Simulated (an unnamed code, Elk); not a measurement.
**YSe: Kohn–Sham core eigenvalues**

```xyz
2
Lattice="0.0000 2.8784 2.8784 2.8784 0.0000 2.8784 2.8784 2.8784 0.0000" Properties=species:S:1:pos:R:3 pbc="T T T"
Y     2.8784    2.8784    2.8784
Se    0.0000    0.0000    0.0000
```

Atom numbers follow the list: Y1, Se2.

Structure from Materials Project entry mp-2637 (possibly hypothetical), not relaxed further.

Spin polarisation is left out, and whether a magnetic state lies lower isn't shown here.

The calculation used DFT, PBE, all-electron APW+lo, Dirac cores, scalar-relativistic bands in Elk 11.2.3 with local patches.

Settings: a Γ-centred 9×9×9 k mesh, Fermi–Dirac smearing of 0.0272 eV, R·Kmax = 8 on the mean sphere radius, lmax = 10, no spin polarisation; the unnamed code's LAPW agrees with Elk's plain run of this crystal in finding no gap (where the two part, Elk's levels and gaps are left out).

Levels are Kohn–Sham eigenvalues in eV below the Fermi level. Cores are solved by the Dirac equation on point nuclei, without Breit or QED terms; the bands are scalar-relativistic. These are initial-state values: measured binding energies are usually larger (except deep s levels of the heaviest atoms), while splittings and shifts carry over better.

Y1 (sphere radius 2.60 bohr, 36.84 e inside): 1s 16856.2, 2s 2305.8, 2p1/2 2104.4, 2p3/2 2027.7, 3s 364.45, 3p1/2 290.37, 3p3/2 278.37, 3d3/2 148.06, 3d5/2 145.92

Question: List the core levels of Se2.

Answer: 1s 12496.9, 2s 1602.38, 2p1/2 1437.03, 2p3/2 1395.27, 3s 209.35, 3p1/2 152.81, 3p3/2 146.94.

Question: What are the spin–orbit splittings of the core shells of Y1?

Answer: 2p 76.7 eV, 3p 12.0 eV, 3d 2.1 eV.

Wall times with 2 atoms in the input: unnamed code, 21 s, on one thread (processor not recorded). Time covers all that its run computed. The unnamed code was a development build.
